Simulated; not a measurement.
## BaTiO3 with Sr replacing Ba: do the settings matter for the field gradients?

Cell: a supercell of BaTiO3 (cubic perovskite type, Pm-3m) built from a measured structure from the Crystallography Open Database (COD), with all atoms left at the host's positions.

```cif
data_Ba7SrTi8O24
_symmetry_space_group_name_H-M 'Pm-3m'
_symmetry_Int_Tables_number 221
_cell_length_a 8.0120
_cell_length_b 8.0120
_cell_length_c 8.0120
_cell_angle_alpha 90.000
_cell_angle_beta 90.000
_cell_angle_gamma 90.000
loop_
_atom_site_label
_atom_site_type_symbol
_atom_site_symmetry_multiplicity
_atom_site_Wyckoff_symbol
_atom_site_fract_x
_atom_site_fract_y
_atom_site_fract_z
Sr Sr 1 a 0.0000 0.0000 0.0000
Ba2 Ba 3 d 0.0000 0.0000 0.5000
Ba4 Ba 3 c 0.0000 0.5000 0.5000
Ba8 Ba 1 b 0.5000 0.5000 0.5000
Ti Ti 8 g 0.7500 0.7500 0.7500
O17 O 12 i 0.0000 0.7500 0.7500
O21 O 12 j 0.5000 0.7500 0.7500
```

One atom of each set is listed.

Reference run. Level of theory: DFT, PBE, plane waves and PAW, scalar-relativistic, 420 eV cutoff, Γ-centred 3×3×3 k-points, Fermi–Dirac smearing 0.01 eV.

(1) The input is changed as follows: `hamiltonian.xc`: pbe → revpbe. What happens to V_zz (10²¹ V/m²) and η?

## Answers

(1) 

| site | V_zz reference | η reference | V_zz changed | η changed |
| --- | --- | --- | --- | --- |
| Sr | 0.00 | – | 0.00 | – |
| Ba2 | -0.28 | 0.00 | -0.25 | 0.00 |
| Ba4 | -0.11 | 0.00 | -0.10 | 0.00 |
| Ti | 0.037 | 0.00 | 0.035 | 0.00 |
| O17 | 2.45 | 0.22 | 2.57 | 0.19 |
| O21 | 2.59 | 0.01 | 2.71 | 0.01 |

The largest change of V_zz is on O17, from 2.45 to 2.57. In per cent, |V_zz| changes by +4 to +5 on O (all sites that start above 0.5). Other sites without a gradient aren't listed. Its pressure is 4 GPa, against 0 GPa in the reference run. SCF iterations: 7 and 7.

On the reference run: The defect repeats with the cell of 40 atoms, so it feels its images: sites between two images don't show the values beside a lone defect, and zeros or small values of η there can come from the images' arrangement. O carries a gradient in the pure host already, so the values there aren't the defect's effect alone. This high-symmetry form of BaTiO3 is unstable when cold, to polar off-centring of Ti. The symmetry of the cell holds that distortion back, wholly or in part, and it would change the field gradients, the more the larger the distortion. Without spin–orbit coupling (the program notes it for Ba) the gradients can shift by some per cent, and by up to a factor of two, as the program warns. The neighbours have not yet relaxed around the defect (largest force 0.22 eV/Å), so a real crystal will differ.

Time and hardware: of two timed runs behind this (inputs of 40 atoms), the shorter took 53 s of wall time and the longer 59 s, on one thread of Arm Neoverse V1. Launch command: `dft run input.yaml --threads 1 --pin off --max-ram 3072MiB --backend cpu --events-out ev --progress --plain --runs-dir out`. The machines were shared, so the times are rough. The program was a development build.
